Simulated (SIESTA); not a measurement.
Crystal: Sn2Ir.

```
Ir Sn
1.0
     0.00000    3.16900    3.16900
     3.16900    0.00000    3.16900
     3.16900    3.16900    0.00000
Ir Sn
1 2
Direct
  0.00000 0.00000 0.00000
  0.75000 0.75000 0.75000
  0.25000 0.25000 0.25000
```

| Property | Result |
| --- | --- |
| Program | SIESTA 5.4.2 |
| Task | relaxation of cell and atoms |
| Functional | PBE |
| Potentials or basis | SPMS 1.0 (PBE files) or PseudoDojo by element |
| Basis | DZP (energy shift 0.003 Ry; two zetas on semicore shells) |
| Grid cutoff | 800 Ry |
| Energy shift | 0.003 Ry |
| k mesh | 5 × 5 × 5 |
| Occupations | fermi-dirac, width 0.05 eV |
| Spin | no spin polarisation |

At the start: pressure 9.1 GPa; volume 21.22 Å³/atom.

Task: How do energy, volume and symmetry change on relaxing?

Result: Over 4 steps the energy falls by 44.6 meV/atom and the volume is 22.87 Å³/atom (+7.8 %); space group Fm-3m (No. 225, to 0.05 Å).

The path:
| step | energy change (eV) | largest force (eV/Å) | pressure (GPa) | volume (Å³) |
| --- | --- | --- | --- | --- |
| 1 | 0.0000 | 0.0000 | 9.11 | 63.65 |
| 2 | -0.0305 | 0.0000 | 7.95 | 64.22 |
| 3 | -0.1338 | 0.0000 | 0.14 | 68.50 |
| 4 | -0.1339 | 0.0000 | -0.01 | 68.60 |

Final structure:
```
CELL_PARAMETERS angstrom
0.00001 3.24919 3.24919
3.24919 0.00001 3.24919
3.24919 3.24919 0.00001
ATOMIC_POSITIONS crystal
Ir 0.00000 0.00000 0.00000
Sn 0.75000 0.75000 0.75000
Sn 0.25000 0.25000 0.25000
```

Caveat: short orbitals over semicore shells can move pressures by several GPa; the basis of atomic orbitals isn't converged, which shifts pressures, moduli and gaps.

Cost: the PBE cell relaxation behind this (3 atoms in its input) needed 3.1 min of wall time on one thread of Intel Xeon 6975P-C (Granite Rapids). The command was `siesta < Sn2Ir.fdf > Sn2Ir.out 2>&1`. The host was shared with other jobs, which can slow a run.
